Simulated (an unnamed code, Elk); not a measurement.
NbRu3: Kohn–Sham core eigenvalues

```
Nb Ru
1.0
     3.88000    0.00000    0.00000
     0.00000    3.88000    0.00000
     0.00000    0.00000    3.88000
Nb Ru
1 3
Cartesian
  0.0000 0.0000 0.0000
  0.0000 1.9400 1.9400
  1.9400 0.0000 1.9400
  1.9400 1.9400 0.0000
```

Atoms are numbered in the order listed.

The cell is COD entry 2310239, as deposited and not checked against the literature; nothing was relaxed.

Spin polarisation is left out, and whether a magnetic state lies lower isn't shown here.

The calculation used Elk 11.2.3 with local patches, DFT, PBE, all-electron APW+lo, Dirac cores, scalar-relativistic bands.

Numerical set-up: a Γ-centred 8×8×8 k mesh, Fermi–Dirac smearing of 0.0544 eV, R·Kmax = 8 on the mean sphere radius, lmax = 10, no spin polarisation; the unnamed code's LAPW agrees with Elk's plain run of this crystal in finding no gap (where the two part, Elk's levels and gaps are left out).

Levels are Kohn–Sham eigenvalues in eV below the Fermi level. Cores are solved by the Dirac equation on point nuclei, without Breit or QED terms; the bands are scalar-relativistic. These are initial-state values: measured binding energies are usually larger (except deep s levels of the heaviest atoms), while splittings and shifts carry over better.

Nb1 (sphere radius 2.39 bohr, 38.70 e inside): 1s 18796.4, 2s 2625.8, 2p1/2 2409.4, 2p3/2 2313.6, 3s 435.22, 3p1/2 353.75, 3p3/2 338.23, 3d3/2 194.43, 3d5/2 191.54
Ru2 (sphere radius 2.39 bohr, 42.40 e inside): 1s 21922.7, 2s 3148.3, 2p1/2 2908.7, 2p3/2 2777.8, 3s 551.38, 3p1/2 458.46, 3p3/2 436.24, 3d3/2 271.83, 3d5/2 267.50

Problem. What are the spin–orbit splittings of the core shells of Ru2?

Solution. 2p 130.9 eV, 3p 22.2 eV, 3d 4.3 eV.

Wall time with 4 atoms in the input: unnamed code, 90 s, on one thread (processor not recorded). The unnamed code was a development build.
